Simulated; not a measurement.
## A vibration from a frozen displacement in HfCo

Level of theory: DFT PBEsol, scalar-relativistic, plane waves, PAW. The runs took a 420 eV cutoff, a Γ-centred 16×16×16 mesh and Gaussian smearing (0.15 eV). Spin–orbit coupling is left out, which matters for the heavy elements here. No spin polarisation. A magnetic state may lie lower. Energies are free energies at this smearing, counted from the undisturbed cell; pressure is positive in compression.

Reference structure (as given, not relaxed at this level; it stands at -8.4 GPa, and it needn't be the usual structure):

```
Hf Co
1.0
     3.16400    0.00000    0.00000
     0.00000    3.16400    0.00000
     0.00000    0.00000    3.16400
Hf Co
1 1
Cartesian
  1.5820 1.5820 1.5820
  0.0000 0.0000 0.0000
```

Every Hf atom is moved by x along the Cartesian unit vector (-0.577, -0.577, -0.577); the cell and all other atoms stay fixed. The cell's volume is 31.67 Å³; the moved atoms weigh 178.490 u together and the others 58.933 u. Some rows repeat others by symmetry and weren't run.

```csv
x (Å),ΔE (meV/cell),total force on the moved atoms along the move (eV/Å),pressure (GPa)
-0.2000,71.68,0.7150,-6.4856
-0.1750,54.92,0.6258,-6.9297
-0.1500,40.39,0.5366,-7.3128
-0.1250,28.08,0.4477,-7.6367
-0.1000,18.00,0.3589,-7.9024
-0.0750,10.14,0.2699,-8.1100
-0.0500,4.51,0.1803,-8.2588
-0.0250,1.13,0.0902,-8.3483
0.0000,0.00,0.0000,-8.3793
0.0250,1.13,-0.0902,-8.3483
0.0500,4.51,-0.1803,-8.2588
0.0750,10.14,-0.2699,-8.1100
0.1000,18.00,-0.3589,-7.9024
0.1250,28.08,-0.4477,-7.6367
0.1500,40.39,-0.5366,-7.3128
0.1750,54.92,-0.6258,-6.9297
0.2000,71.68,-0.7150,-6.4856
```

**Question.** What frequency belongs to this motion?

**Answer.** The force constant is k = −dF/dx = 3.610 eV/Å², from the parabola through x = -0.0250, 0 and 0.0250. In every cell the moved atoms swing against the rest, so the mass is μ = m₁m₂/(m₁ + m₂) = 44.305 u, and ν̃ = 521.5 cm⁻¹ × √(|k|/μ) = 149 cm⁻¹, at this cell's pressure of -8.4 GPa. To first order in x, and within 1 %, the force on every atom lies along the move and, within each of the two groups, in proportion to the atom's mass, so this is itself a mode at the zone centre of this cell.

**Question.** How far does the harmonic law reach?

**Answer.** At x = -0.200 Å, kx²/2 = 72.19 meV against the computed 71.68 meV (-0.7 %): the well is still close to harmonic there.

**Question.** The pressure changes with x². What does that say about the frequency under compression?

**Answer.** With E = k(V)x²/2, k ∝ V^(−2γ) and x scaling with the cell as V^(1/3), P − P0 = −∂E/∂V = (2γ − 2/3) ΔE/V. At x = 0.0500 Å, V(P − P0) = 31.67 × 0.12052 / 160.2 eV = 23.83 meV and ΔE = 4.51 meV, so γ = 1/3 + V(P − P0)/(2ΔE) = 2.97. This is the Grüneisen parameter of the motion under uniform scaling of the cell: shrinking the cell evenly by 1 % in volume raises the frequency by about 2.97 %.

In a metal these slopes depend on the k mesh and the smearing.

Cost: 9 runs of about 5.6 core-minutes in all, on Arm Neoverse V1 (shared hosts).